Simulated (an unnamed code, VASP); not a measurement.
## NbC (Niobocarbide) in VASP and in the unnamed code

INCAR

```
PREC = Accurate
ENCUT = 520
EDIFF = 1E-7
ISMEAR = -1
SIGMA = 0.05
LREAL = F
LASPH = T
NELM = 100
ALGO = Normal
ISIF = 2
LWAVE = F
LCHARG = F
GGA = PE
NBANDS = 16
```

The input KPOINTS:

```
Automatic mesh
0
Gamma
  10 10 10
```

The input POSCAR:

```
NbC
1.0
    0.0000000000      2.2345500000      2.2345500000
    2.2345500000      0.0000000000      2.2345500000
    2.2345500000      2.2345500000      0.0000000000
Nb C
1 1
Direct
   -0.0042610000      0.0003310000      0.0077600000
    0.5091750000      0.5164590000      0.4878700000
```

input.yaml

```yaml
crystal:
  lattice:
    - [0.0, 2.23455, 2.23455]
    - [2.23455, 0.0, 2.23455]
    - [2.23455, 2.23455, 0.0]
  atoms:
    - { symbol: Nb, position: [-0.004261, 0.000331, 0.00776] }
    - { symbol: C, position: [0.509175, 0.516459, 0.48787] }
hamiltonian:
  xc: pbe
  pseudopotentials: { kind: paw }
kpoints:
  mp_grid: { grid: [10, 10, 10] }
scf:
  occupations: { method: fermi_dirac, width: 0.05 }
output:
  forces: true
  stress: true
  eigenvalues: true
```

Change from the starting cell: atoms moved at random, drawn with an rms of 0.05 Å.

Alike in both runs: task single point; functional PBE; k mesh 10 × 10 × 10; occupations fermi-dirac, width 0.05 eV; no spin polarisation.

```csv
,VASP,unnamed code
version,VASP 6.6.1,unnamed code
potentials or method,"VASP PAW PBE potentials, release 64 (Nb_sv, C)",unnamed-code PAW
plane-wave cutoff (eV),520,420
valence electrons in the cell,17,17
```

|  | VASP | unnamed code | unnamed code less VASP |
| --- | --- | --- | --- |
| gap on the k mesh at the Fermi level (eV) | none | none | - |
| pressure (GPa) | 3.3 | 3.8 | +0.48 |
| largest component of the traceless stress (GPa) | 1.15 | 1.16 | +0.007 |
| rms of the force components (eV/Å) | 0.443 | 0.445 | +0.0017 |

Atom by atom the forces differ by 0.002 eV/Å (rms over components). A gap of «none» marks a metal or a gap that the smearing closes. The functional is the same, so the differences come from potentials, cutoffs and numerics.

Cost of the runs:

|  | VASP | unnamed code |
| --- | --- | --- |
| wall time | not given | 8.4 s |
| run on | 1 core | 1 thread |
| processor | Intel Xeon Platinum 8488C (Sapphire Rapids) | Intel Xeon at 2.3 GHz |
| launch command | `mpirun -np 1 vasp_std > vasp.out` | `dft run input.yaml --threads 1 --pin off --max-ram 3584MiB --backend cpu --events-out ev --progress --plain --runs-dir out` |

Each time is that of a single run on a host shared with other jobs, which can slow it. A run may also have computed things that aren't shown. The unnamed code was a development build.
